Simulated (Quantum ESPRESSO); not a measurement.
A calculation with Quantum ESPRESSO 7.5 of Cu3N (ASE script, structure from a P1 CIF):

File run.py:

```python
import numpy as np
from ase.calculators.espresso import Espresso, EspressoProfile
from ase.io import read

atoms = read('Cu3N.cif')

input_data = {
    'control': {'calculation': 'scf', 'prefix': 'pwscf', 'outdir': './tmp', 'tprnfor': True, 'tstress': True, 'disk_io': 'nowf'},
    'system': {'ecutwfc': 60.0, 'ecutrho': 480.0, 'nbnd': 27, 'occupations': 'smearing', 'smearing': 'fd', 'degauss': 0.00367493},
    'electrons': {'conv_thr': 8e-10, 'electron_maxstep': 120, 'mixing_beta': 0.5},
}
pseudopotentials = {'Cu': 'Cu.paw.z_11.ld1.psl.v1.0.0-low.upf', 'N': 'N.pbe-n-radius_5.UPF'}
profile = EspressoProfile(command='pw.x', pseudo_dir='pseudo')
dft = Espresso(profile=profile, input_data=input_data, pseudopotentials=pseudopotentials, kpts=(7, 7, 7), koffset=(0, 0, 0))
atoms.calc = dft

print(f'energy {atoms.get_potential_energy():.8f} eV')
print('forces (eV/A)')
print(np.round(atoms.get_forces(), 6))
print('stress (eV/A^3, Voigt)')
print(np.round(atoms.get_stress(), 8))
print(f'Fermi level {dft.get_fermi_level():.4f} eV')
```

Cu3N.cif

```cif
data_Cu3N
_cell_length_a 3.80700000
_cell_length_b 3.80700000
_cell_length_c 3.80700000
_cell_angle_alpha 90.00000000
_cell_angle_beta 90.00000000
_cell_angle_gamma 90.00000000
_space_group_name_H-M_alt 'P1'
_space_group_name_Hall 'P 1'
_space_group_IT_number 1
loop_
_space_group_symop_operation_xyz
'x,y,z'
loop_
_atom_site_label
_atom_site_type_symbol
_atom_site_symmetry_multiplicity
_atom_site_Wyckoff_symbol
_atom_site_fract_x
_atom_site_fract_y
_atom_site_fract_z
_atom_site_occupancy
Cu1 Cu 1 a 0.0000000000 0.0000000000 0.5000000000 1
Cu2 Cu 1 a 0.0000000000 0.5000000000 0.0000000000 1
Cu3 Cu 1 a 0.5000000000 0.0000000000 0.0000000000 1
N1 N 1 a 0.0000000000 0.0000000000 0.0000000000 1
```

Potentials or basis: SSSP 1.3 efficiency PBE.

Run with:

```bash
$ OMP_NUM_THREADS=1 python run.py
```

**Question.** Write the same calculation in another form: native input, structure typed inline.

**Answer.** As run:

File pw.in:

```
&CONTROL
  calculation = 'scf'
  prefix = 'pwscf'
  outdir = './tmp'
  pseudo_dir = './pseudo'
  tprnfor = .true.
  tstress = .true.
  disk_io = 'nowf'
/
&SYSTEM
  ibrav = 0
  nat = 4
  ntyp = 2
  ecutwfc = 60
  ecutrho = 480
  nbnd = 27
  occupations = 'smearing'
  smearing = 'fd'
  degauss = 0.00367493
/
&ELECTRONS
  conv_thr = 8d-10
  electron_maxstep = 120
  mixing_beta = 0.5
/
ATOMIC_SPECIES
Cu    63.5460 Cu.paw.z_11.ld1.psl.v1.0.0-low.upf
N     14.0070 N.pbe-n-radius_5.UPF
CELL_PARAMETERS angstrom
   3.8070000000    0.0000000000    0.0000000000
   0.0000000000    3.8070000000    0.0000000000
   0.0000000000    0.0000000000    3.8070000000
ATOMIC_POSITIONS crystal
Cu     0.0000000000    0.0000000000    0.5000000000
Cu     0.0000000000    0.5000000000    0.0000000000
Cu     0.5000000000    0.0000000000    0.0000000000
N      0.0000000000    0.0000000000    0.0000000000
K_POINTS automatic
7 7 7 0 0 0
```

Potentials or basis: SSSP 1.3 efficiency PBE.

Command:

```bash
$ OMP_NUM_THREADS=1 pw.x -in pw.in > pw.out
```

Both were run:

|  | ASE script, structure from a P1 CIF | native input, structure typed inline |
| --- | --- | --- |
| Pressure | 1.8 GPa | 1.8 GPa |
| Band gap on the k mesh | 0.97 eV, indirect (least direct gap 1.35 eV) | 0.97 eV, indirect (least direct gap 1.35 eV) |

Keys that steer only the numerical path or the files written may differ.

Caveat: an odd mesh through Γ misses points on the zone boundary, where band edges often lie.

Cost: of two timed runs behind this (PBE single point; inputs of 4 atoms), the shorter took 39 s of wall time and the longer 40 s, on one thread of Arm Neoverse V1. The hosts were shared with other jobs.
